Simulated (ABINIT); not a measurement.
Crystal: YN.

```xyz
2
Lattice="0.0000 2.4385 2.4385 2.4385 0.0000 2.4385 2.4385 2.4385 0.0000" Properties=species:S:1:pos:R:3 pbc="T T T"
Y     0.0000    0.0000    0.0000
N     2.4385    2.4385    2.4385
```

Base run:

- Program: ABINIT 10.8.3 (patched build)
- Functional: LDA
- Potentials or basis: JTH PAW LDA v2.0
- Cutoff: 707 eV
- k mesh: 9 × 9 × 9
- Occupations: fermi-dirac, width 0.05 eV
- Spin: no spin polarisation

Its results: band gap on the k mesh 0.15 eV, indirect (least direct gap 0.55 eV).

Question: After a change of settings the same cell gave: band gap on the k mesh 1.22 eV, indirect (least direct gap 1.58 eV). Which change was it?
A. functional from LDA to TB-mBJ; cutoff from 707 eV to 844 eV; fine-grid cutoff from 1306.15 eV to 1442.2 eV
B. functional from LDA to PBE; potentials or basis from JTH PAW LDA v2.0 to JTH PAW PBE v2.0
C. functional from LDA to PBEsol; potentials or basis from JTH PAW LDA v2.0 to JTH PAW PBE v2.0

Answer: A.

Caveats: the constant c of TB-mBJ comes from the pseudo density here, which moves gaps by up to 0.3 eV between sets of potentials (some runs).

Not every run made on this cell is shown here.

Wall-clock times with 2 atoms in the input: LDA band structure, 44 s; PBE band structure, 48 s; PBEsol band structure, 50 s; TB-mBJ band structure, 6.9 min. They ran on one thread of Arm Neoverse V1 or Arm Neoverse V2. Launch command: `abinit run.abi > log 2>&1`. This isn't a like-for-like benchmark. The hosts were shared, so the times are rough.
